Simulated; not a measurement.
# CaAs2F12, one structure, two calculations

Cell: a computed structure from the Materials Project (it need not be an observed phase).

```cif
data_CaAs2F12
_symmetry_space_group_name_H-M 'P-4m2'
_symmetry_Int_Tables_number 115
_cell_length_a 5.3380
_cell_length_b 5.3380
_cell_length_c 7.5320
_cell_angle_alpha 90.000
_cell_angle_beta 90.000
_cell_angle_gamma 90.000
loop_
_atom_site_label
_atom_site_type_symbol
_atom_site_symmetry_multiplicity
_atom_site_Wyckoff_symbol
_atom_site_fract_x
_atom_site_fract_y
_atom_site_fract_z
Ca Ca 1 a 0.0000 0.0000 0.0000
As As 2 g 0.0000 0.5000 0.2491
F4 F 8 l 0.2632 0.2249 0.7682
F8 F 2 g 0.0000 0.5000 0.4739
F10 F 2 g 0.0000 0.5000 0.0109
```

One atom of each set is listed.

First run. Method: Kohn–Sham DFT, PBE, plane waves and PAW, scalar-relativistic, 420 eV cutoff, Γ-centred 4×4×3 k-points, Fermi–Dirac smearing 0.02 eV.

| site | V_zz (10²¹ V/m²) | η |
| --- | --- | --- |
| Ca | -0.68 | 0.00 |
| As | 1.91 | 0.63 |
| F4 | 18.21 | 0.22 |
| F8 | 21.6 | 0.02 |
| F10 | 15.63 | 0.45 |

Second run. The same atoms and settings, except that the functional is r2SCAN and the cutoff is 500 eV.

Q: Given the first result, estimate the second.

A: 

```csv
site,V_zz,η,change of V_zz
Ca,-0.71,0.00,-0.03
As,2.05,0.62,+0.14
F4,18.59,0.21,+0.38
F8,21.9,0.02,+0.38
F10,15.94,0.43,+0.31
```

The largest change of V_zz is on F8, from 21.6 to 21.9. In per cent, |V_zz| changes by +5 on Ca, +7 on As, +2 on F (all sites that start above 0.5).

For the first run: At this cell the principal stresses reach 5 GPa in size with PBE, which can matter for small gradients. The largest force is 0.5 eV/Å, so the atoms aren't at the calculated equilibrium and relaxing them would move these values.
For the second run: The largest force is 0.3 eV/Å, so the atoms aren't at the calculated equilibrium and relaxing them would move these values.

Of two timed runs behind this (inputs of 15 atoms), the shorter took 27 s of wall time and the longer 52 s, on one thread of Arm Neoverse V1. Launch command: `dft run input.yaml --threads 1 --pin off --max-ram 2560MiB --backend cpu --events-out ev --progress --plain --runs-dir out`. The hosts were shared with other jobs. The program was a development build.
